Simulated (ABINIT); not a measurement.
# Cu3Pd (Pm-3m) in ABINIT: phonons with LDA

Aim: the phonons of Cu3Pd with LDA.

Program: ABINIT 10.8.3 (patched build). These are calculated values, not measurements. Logs are shortened: lines on timing, memory, paths and dates and some standing lists are left out, and cuts for length are marked. The log counts tension as positive stress, the text compression.

### 1 The undisturbed crystal

Symmetry: Pm-3m, No. 221, cubic system. Conventional cell: a = 3.690 Å, b = 3.690 Å, c = 3.690 Å, α = 90.00°, β = 90.00°, γ = 90.00°. Around Pd (site symmetry m-3m) lie 12 Cu at 2.61 Å. Cu (site symmetry 4/mmm) has 4 Pd at 2.61 Å and 8 Cu at 2.61 Å as nearest neighbours.

### 2 Phonons, LDA (cell relaxed at zero pressure by an earlier run)

File run.abi:

```
# Datasets
ndtset 2

# Pseudopotentials
pp_dirpath "./"
pseudos "Pd.upf, Cu.upf"

# Structure
acell 3*1.0 Angstrom
rprim
     3.6115799900     0.0000000000     0.0000000000
     0.0000000000     3.6115799900     0.0000000000
     0.0000000000     0.0000000000     3.6115799900
ntypat 2
znucl 46 29
natom 4
typat 1 2 2 2
chkprim 0
chksymtnons 0
tolsym 1.0e-6
xred
            0.0            0.0            0.0
            1/2            1/2            0.0
            1/2            0.0            1/2
            0.0            1/2            1/2

# Plane-wave basis
ecut 46.0
ecutsm 0.5

# k points
ngkpt 8 8 8
nshiftk 1
shiftk 0.0 0.0 0.0

# Exchange and correlation
ixc 7

# Bands and occupations
nband 49
occopt 3
tsmear 0.00734986

# SCF cycle
nstep 80

# Output
prteig 0
prtebands 0
prtwf 0
prtden 0
prtpot 0

# Dataset 1: ground state
kptopt1 1
tolvrs1 1.0e-15
prtwf1 1
tolwfr1 1.0e-14
nbdbuf1 4
nline1 6

# Dataset 2: response at q = 0 to atomic displacements
rfphon2 1
rfatpol2 1 4
rfdir2 1 1 1
getwfk2 1
kptopt2 2
nqpt2 1
qpt2 0.0 0.0 0.0
tolvrs2 1.0e-10
```

File mrgddb.in:

```
merged_DDB
Cu3Pd
2
runo_DS1_DDB
runo_DS2_DDB
```

File anaddb.abi:

```
ddb_filepath "merged_DDB"
output_file "anaddb.abo"
outdata_prefix "ana"
asr 1
chneut 0
dipdip 0
dieflag 0
enunit 0
eivec 0
nph1l 1
qph1l 0.0 0.0 0.0 1.0
```

Potentials or basis: PseudoDojo NC SR LDA v0.4.1 standard.

On the command line:

```sh
$ mpirun --bind-to none -np 4 abinit run.abi > log 2>&1
$ mrgddb < mrgddb.in > mrgddb.log 2>&1
$ anaddb anaddb.abi > anaddb.log 2>&1
```

run.abo:

```text
.Version 10.8.3 of ABINIT
 DATASET    1 : space group Pm -3 m (#221); Bravais cP (primitive cubic)
================================================================================
 Values of the parameters that define the memory need for DATASET  1.
     intxc =       0    ionmov =       0      iscf =       7    lmnmax =       6
     lnmax =       6     mgfft =      45  mpssoang =       3    mqgrid =    3001
     natom =       4  nloc_mem =       1    nspden =       1   nspinor =       1
    nsppol =       1      nsym =      48    n1xccc =    2501    ntypat =       2
    occopt =       3   xclevel =       1
       mpw =        4769          nfft =       91125          nkpt =          35
================================================================================
================================================================================

 DATASET    2 : space group Pm -3 m (#221); Bravais cP (primitive cubic)
================================================================================
 Values of the parameters that define the memory need for DATASET  2 (RF).
     intxc =       0      iscf =       7    lmnmax =       6     lnmax =       6
     mgfft =      45  mpssoang =       3    mqgrid =    3001     natom =       4
  nloc_mem =       1    nspden =       1   nspinor =       1    nsppol =       1
      nsym =      48    n1xccc =    2501    ntypat =       2    occopt =       3
   xclevel =       1
      nfft =       91125          nkpt =         260
================================================================================
================================================================================

--------------------------------------------------------------------------------
------------- Echo of variables that govern the present computation ------------
--------------------------------------------------------------------------------
 -outvars: echo values of preprocessed input variables --------
            acell      1.8897261259E+00  1.8897261259E+00  1.8897261259E+00 Bohr
              amu      1.06420000E+02  6.35460000E+01
          chkprim           0
      chksymtnons           0
             ecut      4.60000000E+01 Hartree
           ecutsm      5.00000000E-01 Hartree
           getwfk1          0
           getwfk2          1
                       outvar_i_n : Printing only first  50 k-points.
              ixc           7
           jdtset        1    2
                       outvar_i_n : Printing only first  50 k-points.
           kptopt1          1
           kptopt2          2
         kptrlatt        8    0    0      0    8    0      0    0    8
          kptrlen      5.45991765E+01
            natom           4
            nband1         49
            nband2         49
           nbdbuf1          4
[... 269 lines left out ...]
 Unit cell volume ucvol=  3.1789838E+02 bohr^3
 Angles (23,13,12)=  9.00000000E+01  9.00000000E+01  9.00000000E+01 degrees
 setup1 : take into account q-point for computing boxcut.

 getcut: wavevector=  0.0000  0.0000  0.0000  ngfft=  45  45  45
         ecut(hartree)=     46.000   => boxcut(ratio)=   2.11160
--------------------------------------------------------------------------------

 ==>  initialize data related to q vector <==

 The list of irreducible perturbations for this q vector is:
    1)    idir= 1    ipert=   1
    2)    idir= 1    ipert=   2
    3)    idir= 3    ipert=   2

================================================================================
[... 177 lines left out ...]
 2DEtotal=    0.2584278576E+01 Ha. Also 2DEtotal=    0.703218025065E+02 eV
    (2DErelax=   -2.3612852122E+04 Ha. 2DEnonrelax=    2.3615436401E+04 Ha)
    (  non-var. 2DEtotal :    2.5842799626E+00 Ha)

================================================================================

 ---- first-order wavefunction calculations are completed ----

 ==> Compute Derivative Database <==

  Dynamical matrix, in cartesian coordinates,
   if specified in the inputs, asr has been imposed
     j1       j2             matrix element
  dir pert dir pert     real part    imaginary part

   1    1   1    1         0.1241918819         0.0000000000
   1    1   1    2        -0.0638925158         0.0000000000
   1    1   1    3        -0.0638925158         0.0000000000
   1    1   1    4         0.0035931498         0.0000000000
[... 51 lines left out ...]
   3    4   3    1        -0.0638928106         0.0000000000
   3    4   3    2        -0.0295470028         0.0000000000
   3    4   3    3         0.0029023286         0.0000000000
   3    4   3    4         0.0905374848         0.0000000000

  Phonon wavevector (reduced coordinates) :  0.00000  0.00000  0.00000
 Phonon energies in Hartree :
   0.000000E+00  0.000000E+00  0.000000E+00  7.091085E-04  7.091085E-04
   7.091085E-04  8.697912E-04  8.697912E-04  8.697912E-04  1.192950E-03
   1.192950E-03  1.192950E-03
 Phonon frequencies in cm-1    :
   0.000000E+00  0.000000E+00  0.000000E+00  1.556313E+02  1.556313E+02
   1.556313E+02  1.908971E+02  1.908971E+02  1.908971E+02  2.618224E+02
   2.618224E+02  2.618224E+02

== END DATASET(S) ==============================================================
================================================================================

 -outvars: echo values of variables after computation  --------
            acell      1.8897261259E+00  1.8897261259E+00  1.8897261259E+00 Bohr
           etotal1    -7.0336670266E+02
           etotal2     2.5842785763E+00
            fcart1    -0.0000000000E+00 -0.0000000000E+00 -0.0000000000E+00
                      -0.0000000000E+00 -0.0000000000E+00 -0.0000000000E+00
                      -0.0000000000E+00 -0.0000000000E+00 -0.0000000000E+00
                      -0.0000000000E+00 -0.0000000000E+00 -0.0000000000E+00
            fcart2     0.0000000000E+00  0.0000000000E+00  0.0000000000E+00
                       0.0000000000E+00  0.0000000000E+00  0.0000000000E+00
                       0.0000000000E+00  0.0000000000E+00  0.0000000000E+00
                       0.0000000000E+00  0.0000000000E+00  0.0000000000E+00
            rprim      3.6115799900E+00  0.0000000000E+00  0.0000000000E+00
                       0.0000000000E+00  3.6115799900E+00  0.0000000000E+00
                       0.0000000000E+00  0.0000000000E+00  3.6115799900E+00
           strten1    -2.4879073333E-06 -2.4879073333E-06 -2.4879073333E-06
                       0.0000000000E+00  0.0000000000E+00  0.0000000000E+00
           strten2     0.0000000000E+00  0.0000000000E+00  0.0000000000E+00
                       0.0000000000E+00  0.0000000000E+00  0.0000000000E+00
           xangst      0.0000000000E+00  0.0000000000E+00  0.0000000000E+00
                       1.8057899950E+00  1.8057899950E+00  0.0000000000E+00
                       1.8057899950E+00  0.0000000000E+00  1.8057899950E+00
                       0.0000000000E+00  1.8057899950E+00  1.8057899950E+00
             xred      0.0000000000E+00  0.0000000000E+00  0.0000000000E+00
                       5.0000000000E-01  5.0000000000E-01  0.0000000000E+00
                       5.0000000000E-01  0.0000000000E+00  5.0000000000E-01
                       0.0000000000E+00  5.0000000000E-01  5.0000000000E-01
 Calculation completed.
```

Wall time 24 min (4 MPI ranks of Intel Xeon Platinum 8259CL at 2.50GHz (Skylake/Cascade Lake), shared host); peak memory 1.7 GiB.

What came out:

| Quantity | Value |
| --- | --- |
| Free energy | -19139.5830 eV |
| Pressure | 0.1 GPa |
| Band gap on the k mesh | none (metal or under the smearing width) |
| Highest phonon frequency at Γ | 262 cm⁻¹ |

Phonon frequencies in cm⁻¹ (negative: imaginary):
| q point | frequencies |
| --- | --- |
| (0.000, 0.000, 0.000) | 0 0 0 156 156 156 191 191 191 262 262 262 |
